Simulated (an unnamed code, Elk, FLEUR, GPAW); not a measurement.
# CdTe: programs and potentials compared

```
CELL_PARAMETERS angstrom
0.00000 3.20500 3.20500
3.20500 0.00000 3.20500
3.20500 3.20500 0.00000
ATOMIC_POSITIONS crystal
Te 0.75000 0.75000 0.75000
Cd 0.00000 0.00000 0.00000
```

Alike in all runs: task band structure; functional PBEsol; k mesh 7 × 7 × 7; occupations fermi-dirac, width 0.05 eV; no spin polarisation; no spin-orbit coupling. Pressure is positive in compression and, in plane waves, holds the error of the finite cutoff. Gaps are the smaller of the mesh's and the band path's.

```
                           program and potentials  plane-wave cutoff (eV)  notes  band gap (eV)  pressure (GPa)
                         Elk, all-electron APW+lo                       -      -           0.75               -
  unnamed, all-electron LAPW, scalar-relativistic                       -      -           0.76            1.68
GPAW, PAW data sets generated for this functional                     600      -           0.76            1.26
                       FLEUR, all-electron, FLAPW                       -      -           0.75               -
```

The band gap spans 0.75 (Elk, all-electron APW+lo) to 0.76 eV (unnamed code, all-electron LAPW, scalar-relativistic), with all-electron results at 0.75 to 0.76. The pressure spans 1.26 (GPAW, PAW data sets generated for this functional) to 1.68 GPa (unnamed code, all-electron LAPW, scalar-relativistic), with all-electron results at 1.68. Spin-orbit coupling, left out here, moves the band edges of heavy atoms.

Differences between rows come from potentials, basis sets and numerical settings, since the functional is the same but for its coding. Runs on potential files found faulty are left out.

The four codes agree on a gap of 0.75 to 0.76 eV, so the value belongs to the functional at this geometry rather than to any one basis or potential. It nevertheless lies far below the measured gap of CdTe. A semilocal functional lacks the derivative discontinuity in its Kohn-Sham gap, and it also places the filled Cd d shell too high, which strengthens its repulsion with the Te p states and pushes the valence band top upwards.

Neither the geometry nor the missing relativistic term accounts for the shortfall. Both computed pressures are positive, so the cell is smaller than its PBEsol equilibrium, and compression normally widens the direct gap of CdTe by raising the antibonding, s-like conduction band minimum. Spin-orbit splitting of the Te p states would lift the valence band top and narrow the gap further. The pressures, 1.26 and 1.68 GPa, agree less closely than the gaps, so the close match in band energies does not establish equal precision for the equilibrium volume.

Wall time with 2 atoms in the input: PBEsol band structure in the unnamed code, 18 s on one thread. The hosts were shared, so the times are rough. The unnamed code was a development build.
